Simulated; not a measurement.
**H2WO4, one structure, two calculations**

Cell: a Materials Project structure (computed, not necessarily an observed phase).

```xyz
28
Lattice="10.9769 0.0000 0.0000 0.0000 5.4555 0.0000 0.0000 0.0000 5.2464" Properties=species:S:1:pos:R:3 pbc="T T T"
H     5.3874    4.0916    0.4218
H     0.1011    1.3639    3.0450
H     5.5895    1.3639    4.8246
H    10.8758    4.0916    2.2014
H     5.7537    1.3639    1.1946
H    10.7116    4.0916    3.8178
H     5.2232    4.0916    4.0518
H     0.2653    1.3639    1.4286
W     2.4665    4.0916    0.0657
W     3.0219    1.3639    2.6889
W     8.5104    1.3639    5.1807
W     7.9549    4.0916    2.5575
O     6.2213    4.0916    2.2018
O    10.2440    1.3639    4.8250
O     4.7556    1.3639    3.0445
O     4.7530    4.0916    4.9136
O     7.9623    5.4537    3.9216
O     8.5030    0.0018    1.2984
O     0.7354    1.3639    2.2904
O     2.4739    2.7296    3.9480
O     3.0145    0.0018    1.3248
O     2.4739    5.4537    3.9480
O     7.9623    2.7296    3.9216
O     8.5030    2.7260    1.2984
O     6.2238    1.3639    0.3328
O    10.2415    4.0916    2.9560
O     0.7329    4.0916    0.4214
O     3.0145    2.7260    1.3248
```

Sites (sets of like atoms) are named by element and the number of their first atom in this list.

First run. All values are calculated (DFT, PBE, plane waves and PAW, scalar-relativistic, 420 eV cutoff, Γ-centred 2×4×4 k-points, Fermi–Dirac smearing 0.02 eV), not measured.

```tsv
site	atom	V_zz (10²¹ V/m²)	η
H1	1	3.50	0.15
H5	5	3.68	0.14
W	9	20.4	0.37
O13	13	-1.83	0.86
O16	16	-16.50	0.59
O17	17	5.23	0.27
```

Second run. The same atoms and settings, except that the cutoff is 550 eV.

Problem. What does the second run give?

Solution. 

```
site  atom    V_zz     η  change of V_zz
  H1     1    3.46  0.15           -0.04
  H5     5    3.64  0.15           -0.04
   W     9    20.4  0.37           +0.01
 O13    13   -1.83  0.86            0.00
 O16    16  -16.52  0.59           -0.02
 O17    17    5.25  0.27           +0.02
```

The largest change of V_zz is on H5, from 3.68 to 3.64. In per cent, |V_zz| changes by -1 on H, 0 on W, 0 on O (all sites that start above 0.5).

At this cell the principal stresses reach 5 GPa in size with PBE, which can matter for small gradients. The largest force is 1.4 eV/Å, so the atoms aren't at the calculated equilibrium and relaxing them would move these values. Without spin–orbit coupling the gradients at and beside W can be off by some per cent, at some sites by more. The lattice is static: at room temperature water may turn and average the couplings of its hydrogen.

Of two timed runs behind this (inputs of 28 atoms), the shorter took 57 s of wall time and the longer 76 s, on one thread of Intel Xeon Platinum 8259CL (Skylake/Cascade Lake). Launch command: `dft run input.yaml --threads 1 --pin off --max-ram 2560MiB --backend cpu --events-out ev --progress --plain --runs-dir out`. The hosts were shared, so the times are rough. The program was a development build.
